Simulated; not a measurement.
# TaC: strong compression, part 1 of 2

How does TaC answer strong compression, and how long do frozen cores keep up with all electrons? Methods of the runs shown: LAPW and PAW. Its runs: the reference run (LAPW); volume scaled by 1 (PAW); volume scaled by 0.85 (LAPW and PAW); volume scaled by 0.8 (LAPW and PAW); volume scaled by 0.75 (LAPW and PAW).

The COD entry's cell or inner coordinates are ideal or old and differ from later refinements, so a difference from it is no clean test against experiment.

Computed with an electronic-structure code (DFT PBE, with the methods named in each step, unless a step's input says otherwise).

1 further run of the same task is left out (it didn't finish).

**What is known from experiment.**

Rietveld refinement of X-ray data from a commercial powder gives $a = 4.4557 \pm 0.0001$ Å at room temperature [1]. A 150 nm sputtered (111) film on sapphire, annealed at 1600 °C, is slightly rhombohedral, with a cell angle of 89.7° [2]; this describes the supported film, not the bulk cubic phase.

Magnetic susceptibility places the superconducting transition at 10.3 K both in loose powder [1] and in a flux-grown single crystal [3]. An s-wave fit to the crystal's specific heat gives a lower 9.7 K [3]. A 3 nm epitaxial (111) film on 4H-SiC has its resistive transition at 9.1 K, which the source considers consistent with stoichiometric cubic TaC [4]. Carbon vacancies, common in this carbide, lower the transition temperature.

The normal-state electronic specific-heat coefficient is $3.1 \pm 0.8$ mJ mol$^{-1}$ K$^{-2}$ for pressed powder [1]. The crystal gives 2.21 mJ mol$^{-1}$ K$^{-2}$, from a fit that left the coefficient free in case part of the sample was not superconducting [3]. Electron-phonon coupling raises this coefficient above the bare band-structure value by a factor $1+\lambda$.

The coupling constant $\lambda$, derived from the McMillan formula with $\mu^* = 0.13$, is $0.65 \pm 0.03$ for the powder [1] and 0.986 for the crystal [3]. With nearly equal transition temperatures, the difference lies in the Debye temperatures used; the larger $\lambda$ rests on a resistive one that is unusually low for so stiff a carbide, and is therefore doubtful.

Sources

[1] "Superconductivity and topological aspects of the rock-salt carbides NbC and TaC" (2020, arXiv:2006.02321)
[2] "Designing low-cost TaC virtual substrates for $Al_xGa_{1-x}N$ epitaxy" (2022, arXiv:2208.11769)
[3] "Superconductivity in centrosymmetric topological superconductor candidate TaC" (2021, arXiv:2102.02003)
[4] "Bottom-up growth of monolayer honeycomb SiC" (2023, arXiv:2301.06498)

This is context; the session makes no direct comparison.

## 1. Starting point

It takes space group Fm-3m (No. 225, cubic). Conventional cell: a = 4.446 Å, b = 4.446 Å, c = 4.446 Å, α = 90.00°, β = 90.00°, γ = 90.00°. Ta (site symmetry m-3m) is surrounded by 6 C at 2.22 Å. C (site symmetry m-3m) is surrounded by 6 Ta at 2.22 Å.

As a file:

```xyz
2
Lattice="0.0000 2.2230 2.2230 2.2230 0.0000 2.2230 2.2230 2.2230 0.0000" Properties=species:S:1:pos:R:3 pbc="T T T"
Ta    0.0000    0.0000    0.0000
C     2.2230    2.2230    2.2230
```

Whether this phase is the stable one at these pressures isn't tested.

Atoms are numbered in the order of the input: Ta1, C2.

## 2. The reference volume, LAPW

input.yaml

```yaml
crystal:
  lattice:
    - [0.0, 2.223, 2.223]
    - [2.223, 0.0, 2.223]
    - [2.223, 2.223, 0.0]
  atoms:
    - { symbol: Ta, position: [0.0, 0.0, 0.0] }
    - { symbol: C, position: [0.5, 0.5, 0.5] }
kpoints:
  mp_grid: { grid: [14, 14, 14] }
  band_path:
    path:
      - [0.0, 0.0, 0.0]
      - [0.5, 0.0, 0.5]
      - [0.625, 0.25, 0.625]
      - [0.375, 0.375, 0.75]
      - [0.0, 0.0, 0.0]
      - [0.5, 0.5, 0.5]
      - [0.5, 0.25, 0.75]
      - [0.5, 0.0, 0.5]
    npoints: 14
scf:
  occupations: { method: fermi_dirac, width: 0.05 }
hamiltonian:
  xc: pbe
  pseudopotentials: { kind: all_electron, lapw: { basis_error: 0.001 } }
output:
  forces: true
  stress: true
  eigenvalues: true
  populations: true
```

Command:

```
$ dft run input.yaml --threads 1 --pin off --max-ram 2048MiB --backend cpu --events-out ev --progress --plain --runs-dir out
```

The log of the run:

```text
Ta: projections on atomic orbitals take those of the free atom 1s2 2s2 2p6 3s2 3p6 3d10 4s2 4p6 4d10 4f14 5s2 5p6 5d3 6s2, of charge +0.00 (hamiltonian.pseudopotentials.projection_atoms)
C: projections on atomic orbitals take those of the free atom 1s2 2s2 2p2, of charge +0.00 (hamiltonian.pseudopotentials.projection_atoms)
LAPW: plane waves up to 9.308 Å⁻¹, error target 1.0e-3 eV per atom; small_component_spin mean_spin; C in spheres of 0.912 Å, 6 of its electrons in bands, Dirac shells []; Ta in spheres of 1.311 Å, 43 of its electrons in bands, Dirac shells []
Engine: dft
Pseudopotentials: kind: all_electron
Pseudopotential: Ta, LAPW, valence charge 43, Koelling and Harmon's equation, gaussian nucleus
Pseudopotential: C, LAPW, valence charge 6, Koelling and Harmon's equation, gaussian nucleus
Functional definition: PBE
  parameter kappa = 0.804
  parameter beta = 0.06672455060314922
  exchange = pbe_x(kappa = kappa, mu = beta*pi^2/3)
  correlation = pbe_c(beta = beta)
Crystal: 2 atoms, lattice volume = 21.971 Å³
Basis set: ecut = 330.09130844712456 eV, 307 PW (Γ), exchange–correlation at level 2
Bands: 30, of which v1, the nominal top of the filled ones, is band 25 counted from 1 (24 counted from 0)
Symmetry: 48 space group operations
Space group: Fm-3m (ITA 225), of the structure as read, at distance tolerance 2.8e-5 Å
k-points: 104 of 2744
Non-local potential: Ta, projectors of the file, none
Non-local potential: C, projectors of the file, none
Initial density: superposition of atomic densities (chi_scale 0.1, normalization cell, long waves kept (reshape's long-wave potential 0.00 eV rms))
Initial wavefunctions: plane waves of lowest kinetic energy (no species holds an atomic orbital)
Functional: x = pbe(κ = 0.804, μ = 0.2195149727645171), c = pbe(β = 0.06672455060314922)
iter 1 solved again at ethr=1.13e-2 eV; its pass at ethr=1.00e-1 eV (dr2=5.55e0 eV) is discarded
SCF iter   1: F=—  HF=-425609.210140 eV  |F-HF|=—  |Δ(HF+E_count)|=         —  Δρ=1.40e-1  dr2=5.55e0  ethr=1.13e-2  ⟨swp⟩=2.0  Hψ=18819  notcnv=0
preconditioner: auto → Kerker (q_TF=auto, 3.119 Å⁻¹)  [metal: Δε(μ)=0.059 eV  Ē_g=23.372 eV  σ=0.050 eV  W_gap=0.27  n_scr=14 (ndim 8)  ℏωp=42.7 eV  f_vac=0.000  D(μ)=0.88/eV (n_scr^D=8)]
iter 2 solved again at ethr=6.33e-4 eV; its pass at ethr=1.13e-2 eV (dr2=3.10e-1 eV) is discarded
SCF iter   2: F=—  HF=-425607.187849 eV  |F-HF|=—  |Δ(HF+E_count)|=    2.02e0  Δρ=3.38e-2  dr2=3.10e-1  ethr=6.33e-4  ⟨swp⟩=2.0  Hψ=15839  notcnv=0
SCF iter   3: F=—  HF=-425607.171809 eV  |F-HF|=—  |Δ(HF+E_count)|=         —  Δρ=2.93e-2  dr2=2.55e-1  ethr=6.33e-4  ⟨swp⟩=2.0  Hψ=8972  notcnv=0
the basis was enlarged: its passes take 260.5 KiB over the memory plan, 1 of 1 planned eigensolver slots
SCF iter   4: F=—  HF=-425607.168552 eV  |F-HF|=—  |Δ(HF+E_count)|=   3.26e-3  Δρ=1.17e-2  dr2=3.90e-2  ethr=5.21e-4  ⟨swp⟩=2.0  Hψ=8669  notcnv=0
SCF iter   5: F=—  HF=-425607.144763 eV  |F-HF|=—  |Δ(HF+E_count)|=   2.38e-2  Δρ=3.03e-3  dr2=1.26e-3  ethr=7.96e-5  ⟨swp⟩=2.3  Hψ=9415  notcnv=0
SCF iter   6: F=—  HF=-425607.145166 eV  |F-HF|=—  |Δ(HF+E_count)|=   4.03e-4  Δρ=1.06e-3  dr2=3.11e-4  ethr=2.58e-6  ⟨swp⟩=2.0  Hψ=9099  notcnv=0
SCF iter   7: F=—  HF=-425607.145129 eV  |F-HF|=—  |Δ(HF+E_count)|=   3.71e-5  Δρ=3.33e-4  dr2=2.53e-5  ethr=6.35e-7  ⟨swp⟩=2.0  Hψ=9099  notcnv=0
SCF iter   8: F=—  HF=-425607.145130 eV  |F-HF|=—  |Δ(HF+E_count)|=   1.52e-6  Δρ=1.07e-4  dr2=2.66e-6  ethr=5.17e-8  ⟨swp⟩=2.0  Hψ=9099  notcnv=0
SCF iter   9: F=—  HF=-425607.145130 eV  |F-HF|=—  |Δ(HF+E_count)|=   8.78e-7  Δρ=4.13e-5  dr2=4.09e-7  ethr=5.42e-9  ⟨swp⟩=2.8  Hψ=9320  notcnv=0
SCF iter  10: F=-425607.145130 eV  HF=-425607.145130 eV  |F-HF|=8.50e-9  |Δ(HF+E_count)|=   5.68e-8  Δρ=9.47e-6  dr2=1.82e-8  ethr=8.36e-10  ⟨swp⟩=2.8  Hψ=9361  notcnv=0
SCF 1 converged in 10 iterations: F = -425607.145130 eV  dr2 = 1.82e-8
NSCF: frozen V_eff on 99 k-points
SCF converged after 10 iterations
Free energy (F): -425607.145130 eV
Harris-Foulkes:  -425607.145130 eV  (|F-HF|=8.50e-9)
Internal energy: -425607.138155 eV  (E = F + TS)
E sigma→0 (E₀):  -425607.141642 eV
Entropy (-TS):   -0.006975 eV (-3.488 meV/atom)
Fermi energy:    25.368983 eV
--- Per-component energies (eV) ---
  E_band       = -4536.109725
  E_kinetic    = 474971.633068
  E_xc         = -8772.063637
  E_electrostatic = -891806.707585  (all electrons and nuclei)
  E_smearing   = -0.006975  (= −TS)
  E_closure    = 0.000000  (closes the sum)
  E_atoms      = -425587.002380  (free atoms, spherical and without spin; not in F)
  Σ components = -425607.145130   (vs F -425607.145130, Δ=0.00e0)
  Basis errors (estimates in eV, not in F): energy 3.5e-4 per atom: plane waves 3.2e-4 (1.8e-4 summed), levels above the bands 6.0e-88, relativity 4.4e-8, radial functions 2.9e-5, core shells 2.1e-7; eigenvalues (radial functions only) 3.8e-6; not estimated: angular momenta, meshes, grids; target (lapw.basis_error) 1.0e-3; muffin-tin radii C 0.912 Å, Ta 1.311 Å
--- Forces (eV/Å), atoms counted from 1 ---
  atom   1  Ta    -0.00000000     0.00000000    -0.00000000
  atom   2  C      0.00000000    -0.00000000    -0.00000000
  max |Σ_I F_I| component: 2.20e-30 eV/Å
--- Stress (GPa, compression-positive) ---
        6.681580       0.000000      -0.000000
        0.000000       6.681580       0.000000
       -0.000000       0.000000       6.681580
  P = ⅓ Tr σ = 6.6816 GPa (66.816 kbar)
--- Band table (eV; the first three rows and the last of 104) ---
  k-point 0: bands = ["-370.7502", "-370.7502", "-370.7502", "-240.5786", "-192.3063", "-192.3063", "-192.3063", "-192.3023", "-192.3023", "-43.4379", "-9.7077", "-9.7077", "-9.7077", "4.7801", "4.7815", "4.7815", "4.7815", "4.8297", "4.8297", "4.8297", "10.4492", "23.9583", "23.9583", "23.9583", "24.7993", "24.7993", "24.7993", "25.9687", "25.9687", "31.9050"]
  k-point 1: bands = ["-370.7502", "-370.7502", "-370.7502", "-240.5786", "-192.3063", "-192.3063", "-192.3063", "-192.3023", "-192.3023", "-43.4355", "-9.7463", "-9.7116", "-9.7116", "4.7806", "4.7817", "4.7831", "4.7831", "4.8279", "4.8279", "4.8298", "10.5943", "23.2147", "23.5904", "23.5904", "24.4423", "24.4423", "25.2393", "26.9809", "26.9809", "32.1853"]
  k-point 2: bands = ["-370.7502", "-370.7502", "-370.7502", "-240.5786", "-192.3063", "-192.3063", "-192.3063", "-192.3023", "-192.3023", "-43.4289", "-9.8530", "-9.7223", "-9.7223", "4.7785", "4.7855", "4.7875", "4.7875", "4.8230", "4.8230", "4.8300", "11.0148", "21.9961", "22.5569", "22.5569", "24.7414", "24.7414", "25.6982", "28.5584", "28.5584", "32.8857"]
  k-point 103: bands = ["-370.7502", "-370.7502", "-370.7502", "-240.5786", "-192.3063", "-192.3063", "-192.3063", "-192.3023", "-192.3023", "-43.3740", "-10.2078", "-10.1199", "-9.9739", "4.7959", "4.7976", "4.7991", "4.8042", "4.8085", "4.8086", "4.8146", "13.3960", "20.1244", "20.2786", "20.3237", "26.2418", "27.5724", "29.4605", "30.2488", "31.8068", "37.4897"]
--- Löwdin populations: 2 sites ---
  site symbol       q [e]
     0     Ta     72.1824
     1      C      6.7683
  spilling = 0.000624 (of n_electrons = 79.000000)
```

Wall time 20 s (1 thread of INTEL XEON PLATINUM 8581C at 2.10GHz (Emerald Rapids), shared host); peak memory 0.5 GiB.

In short: pressure 6.68 GPa; no gap.

At the corners of the path (eV, zero at the Fermi level):

```tsv
point	band 22	band 23	band 24	band 25	band 26	band 27	band 28
Γ	-1.41	-1.41	-1.41	-0.57	-0.57	-0.57	0.60
X	-4.70	-4.65	-1.84	-1.84	2.58	4.08	4.08
U	-6.00	-4.98	-3.93	-0.69	3.12	3.96	6.27
K	-6.00	-4.98	-3.93	-0.69	3.12	3.96	6.27
Γ	-1.41	-1.41	-1.41	-0.57	-0.57	-0.57	0.60
L	-8.85	-5.59	-5.59	2.69	2.69	3.67	5.28
W	-5.39	-5.08	-5.08	1.55	1.55	4.09	4.96
X	-4.70	-4.65	-1.84	-1.84	2.58	4.08	4.08
```

## 3. Volume scaled by 1, PAW

Edit input.yaml of step 2 so:

```diff
@@ -20,3 +20,3 @@
       - [0.5, 0.0, 0.5]
-    npoints: 14
+    npoints: 6
 scf:
@@ -25,3 +25,3 @@
   xc: pbe
-  pseudopotentials: { kind: all_electron, lapw: { basis_error: 0.001 } }
+  pseudopotentials: { kind: paw }
 output:
@@ -30,2 +30,3 @@
   eigenvalues: true
+  efg: { contact_densities: true }
   populations: true
```

Command:

```
$ dft run input.yaml --threads 1 --pin off --max-ram 2048MiB --backend cpu --events-out ev --progress --plain --runs-dir out
```

The log of the run:

```text
Ta: output.efg is read without spin–orbit coupling, which moves field gradients at and beside such atoms by some per cent and up to a factor of two; PAW files take it under magnetization.noncollinear and magnetization.spin_orbit
[... 1 set-up line as earlier in the session ...]
Pseudopotentials: kind: paw
Pseudopotential: Ta, paw, valence charge 13, recommended cutoff 420 eV (normal)
Pseudopotential: C, paw, valence charge 4, recommended cutoff 420 eV (normal)
[... 5 set-up lines as earlier in the session ...]
Crystal: 2 atoms, lattice volume = 21.971 Å³
Basis set: ecut = 420 eV, 411 PW (Γ), exchange–correlation on 48×48×48 points (8 copies of the dense FFT grid, shifted against one another)
Bands: 13, of which v1, the nominal top of the filled ones, is band 9 counted from 1 (8 counted from 0)
[... 2 set-up lines as earlier in the session ...]
k-points: 104 of 2744
Non-local potential: Ta, projectors of the file, l = 0: 3, l = 1: 2, l = 2: 2, l = 3: 1
Non-local potential: C, projectors of the file, l = 0: 2, l = 1: 2, l = 2: 1
PAW form: soft (Blöchl's): semilocal exchange-correlation on the pseudo side does not see the compensation charge
PAW one-centre angular grid: Ta, 590 points (default); XC on 64 Gauss nodes
PAW one-centre angular grid: C, 110 points (default); XC on 64 Gauss nodes
Initial density: superposition of atomic densities (neutral atoms: chi_scale 0, normalization atom), corrected by the library's trained network
Initial wavefunctions: pseudopotential atomic-orbital guess
[... 1 set-up line as earlier in the session ...]
SCF iter   1: F=—  HF=-10184.375142 eV  |F-HF|=—  |Δ(HF+E_count)|=         —  Δρ=1.60e-3  dr2=2.22e-4  ethr=1.77e-3  ⟨swp⟩=6.0  Hψ=7192  notcnv=0
preconditioner: auto → none  [metal: Δε(μ)=0.023 eV  Ē_g=10.395 eV  σ=0.050 eV  W_gap=0.12  n_scr=8 (ndim 8)  ℏωp=23.8 eV  f_vac=0.000  D(μ)=0.86/eV (n_scr^D=8)  sad-step TF]
SCF iter   2: F=—  HF=-10184.375181 eV  |F-HF|=—  |Δ(HF+E_count)|=   3.94e-5  Δρ=1.04e-3  dr2=1.14e-4  ethr=1.31e-6  ⟨swp⟩=2.3  Hψ=2924  notcnv=0
SCF iter   3: F=—  HF=-10184.375280 eV  |F-HF|=—  |Δ(HF+E_count)|=   9.88e-5  Δρ=3.34e-4  dr2=1.22e-5  ethr=6.71e-7  ⟨swp⟩=2.1  Hψ=1871  notcnv=0
SCF iter   4: F=—  HF=-10184.375275 eV  |F-HF|=—  |Δ(HF+E_count)|=   4.84e-6  Δρ=1.19e-4  dr2=1.17e-6  ethr=7.17e-8  ⟨swp⟩=2.7  Hψ=2304  notcnv=0
iter 5 did not close the SCF: its close was put off for the readings that it lacked (scf_convergence_deferred on its scf_iter line)
SCF iter   5: F=-10184.375275 eV  HF=-10184.375275 eV  |F-HF|=4.99e-9  |Δ(HF+E_count)|=   1.52e-7  Δρ=7.75e-6  dr2=5.77e-9  ethr=6.88e-9  ⟨swp⟩=3.0  Hψ=2427  notcnv=0
SCF iter   6: F=-10184.375275 eV  HF=-10184.375275 eV  |F-HF|=3.51e-10  |Δ(HF+E_count)|=   6.83e-9  Δρ=2.24e-6  dr2=5.45e-10  ethr=3.40e-11  ⟨swp⟩=2.5  Hψ=4527  notcnv=0
SCF 1 converged in 6 iterations: F = -10184.375275 eV  dr2 = 5.45e-10
NSCF: frozen V_eff on 43 k-points
SCF converged after 6 iterations
Free energy (F): -10184.375275 eV
Harris-Foulkes:  -10184.375275 eV  (|F-HF|=3.51e-10)
Internal energy: -10184.368288 eV  (E = F + TS)
E sigma→0 (E₀):  -10184.371781 eV
Entropy (-TS):   -0.006987 eV (-3.493 meV/atom)
Fermi energy:    20.229219 eV
--- Per-component energies (eV) ---
  E_band       = -61.984548
  E_kinetic    = 457.738740
  E_local      = -548.825671  (includes V_loc(G=0)·N_el)
  E_nonlocal   = 41.141451
  E_hartree    = 187.087331
  E_xc         = -268.373542
  E_vxc        = -266.103720  (∫ρ·V_xc dr)
  E_paw        = -8496.038712  (= ΣΔE_a)
  E_vpaw       = -120.109954  (= ΣTr[D̂ρ^β])
  E_aug_tail   = 0.000142  (compensation charges beyond the density's cutoff)
  E_ewald      = -1557.098026
  E_smearing   = -0.006987  (= −TS)
  E_closure    = 0.000000  (closes the sum)
  Σ components = -10184.375275   (vs F -10184.375275, Δ=0.00e0)
--- Forces (eV/Å), atoms counted from 1 ---
  atom   1  Ta    -0.00000000     0.00000000     0.00000000
  atom   2  C      0.00000000     0.00000000    -0.00000000
  max |Σ_I F_I| component: 4.93e-30 eV/Å
--- Stress (GPa, compression-positive) ---
        6.765906      -0.000000      -0.000000
       -0.000000       6.765906       0.000000
       -0.000000      -0.000000       6.765906
  P = ⅓ Tr σ = 6.7659 GPa (67.659 kbar)
--- PAW observables at the nuclei: V_zz in 10²¹ V/m², potentials from the cell's mean, atoms counted from 1 ---
  atom   1  Ta V_zz =    -0.000000   η = 0.0000   by run symmetry: forbidden
            electrostatic potential = -14500.619588 V   contact ρ = 8154446.610449 e/Å³
  atom   2  C  V_zz =    -0.000000   η = 0.0000   by run symmetry: forbidden
            electrostatic potential = -431.031599 V   contact ρ = 868.471317 e/Å³
--- Band table (eV; the first three rows and the last of 104) ---
  k-point 0: bands = ["-48.5637", "-14.8341", "-14.8341", "-14.8341", "5.3113", "18.8201", "18.8201", "18.8201", "19.6545", "19.6545", "19.6545", "20.8339", "20.8339"]
  k-point 1: bands = ["-48.5613", "-14.8727", "-14.8379", "-14.8379", "5.4557", "18.0717", "18.4481", "18.4481", "19.3025", "19.3025", "20.0970", "21.8448", "21.8448"]
  k-point 2: bands = ["-48.5547", "-14.9795", "-14.8487", "-14.8487", "5.8741", "16.8497", "17.4124", "17.4124", "19.6030", "19.6030", "20.5573", "23.4232", "23.4232"]
  k-point 103: bands = ["-48.4997", "-15.3344", "-15.2463", "-15.1002", "8.2436", "14.9779", "15.1327", "15.1767", "21.1019", "22.4342", "24.3240", "25.1166", "26.6699"]
--- Löwdin populations: 2 sites ---
  site symbol       q [e]
     0     Ta     12.1462
     1      C      4.7982
  spilling = 0.003265 (of n_electrons = 17.000000)
```

It took 3.2 s on 1 thread of INTEL XEON PLATINUM 8581C at 2.10GHz (Emerald Rapids), shared host; peak memory 0.43 GiB.

This run gives: pressure 6.77 GPa; no gap.

At the corners of the path (eV, zero at the Fermi level):

```tsv
point	band 6	band 7	band 8	band 9	band 10	band 11	band 12
Γ	-1.41	-1.41	-1.41	-0.57	-0.57	-0.57	0.60
X	-4.71	-4.65	-1.85	-1.85	2.58	4.08	4.08
U	-6.00	-4.99	-3.93	-0.69	3.13	3.96	6.27
K	-6.00	-4.99	-3.93	-0.69	3.13	3.96	6.27
Γ	-1.41	-1.41	-1.41	-0.57	-0.57	-0.57	0.60
L	-8.85	-5.60	-5.60	2.69	2.69	3.67	5.29
W	-5.39	-5.09	-5.09	1.55	1.55	4.10	4.97
X	-4.71	-4.65	-1.85	-1.85	2.58	4.08	4.08
```

## 4. Volume scaled by 0.85, LAPW

Edit input.yaml of step 3 so:

```diff
@@ -2,5 +2,5 @@
   lattice:
-    - [0.0, 2.223, 2.223]
-    - [2.223, 0.0, 2.223]
-    - [2.223, 2.223, 0.0]
+    - [0.0, 2.1057772913, 2.1057772913]
+    - [2.1057772913, 0.0, 2.1057772913]
+    - [2.1057772913, 2.1057772913, 0.0]
   atoms:
@@ -25,3 +25,3 @@
   xc: pbe
-  pseudopotentials: { kind: paw }
+  pseudopotentials: { kind: all_electron, lapw: { basis_error: 0.001 } }
 output:
@@ -30,3 +30,2 @@
   eigenvalues: true
-  efg: { contact_densities: true }
   populations: true
```

Command:

```
$ dft run input.yaml --threads 1 --pin off --max-ram 2048MiB --backend cpu --events-out ev --progress --plain --runs-dir out
```

The log of the run, cut to the lines that bear on the results:

```text
Ta: projections on atomic orbitals take those of the free atom 1s2 2s2 2p6 3s2 3p6 3d10 4s2 4p6 4d10 4f14 5s2 5p6 5d3 6s2, of charge +0.00 (hamiltonian.pseudopotentials.projection_atoms)
C: projections on atomic orbitals take those of the free atom 1s2 2s2 2p2, of charge +0.00 (hamiltonian.pseudopotentials.projection_atoms)
LAPW: plane waves up to 9.887 Å⁻¹, error target 1.0e-3 eV per atom; small_component_spin mean_spin; C in spheres of 0.855 Å, 6 of its electrons in bands, Dirac shells []; Ta in spheres of 1.251 Å, 43 of its electrons in bands, Dirac shells []
[...]
[... 4 set-up lines as earlier in the session ...]
[...]
Crystal: 2 atoms, lattice volume = 18.675 Å³
[...]
SCF iter   9: F=-425606.302178 eV  HF=-425606.302178 eV  |F-HF|=5.36e-8  |Δ(HF+E_count)|=   1.33e-7  Δρ=1.79e-5  dr2=4.24e-8  ethr=2.26e-9  ⟨swp⟩=3.0  Hψ=9354  notcnv=0
[...]
NSCF: frozen V_eff on 43 k-points
SCF converged after 9 iterations
Free energy (F): -425606.302178 eV
[...]
E sigma→0 (E₀):  -425606.299370 eV
Entropy (-TS):   -0.005616 eV (-2.808 meV/atom)
Fermi energy:    30.052920 eV
[...]
--- Forces (eV/Å), atoms counted from 1 ---
  atom   1  Ta    -0.00000000    -0.00000000     0.00000000
  atom   2  C      0.00000000    -0.00000000     0.00000000
[...]
--- Stress (GPa, compression-positive) ---
       85.306626      -0.000000      -0.000000
       -0.000000      85.306626      -0.000000
       -0.000000      -0.000000      85.306626
  P = ⅓ Tr σ = 85.3066 GPa (853.066 kbar)
--- Band table (eV; the first three rows and the last of 104) ---
[...]
--- Löwdin populations: 2 sites ---
  site symbol       q [e]
     0     Ta     72.2771
     1      C      6.6791
  spilling = 0.000553 (of n_electrons = 79.000000)
```

Wall time 19 s (1 thread of INTEL XEON PLATINUM 8581C at 2.10GHz (Emerald Rapids), shared host); peak memory 0.51 GiB.

Read from it: pressure 85.31 GPa; no gap.

(Continued in part 2 of 2.)
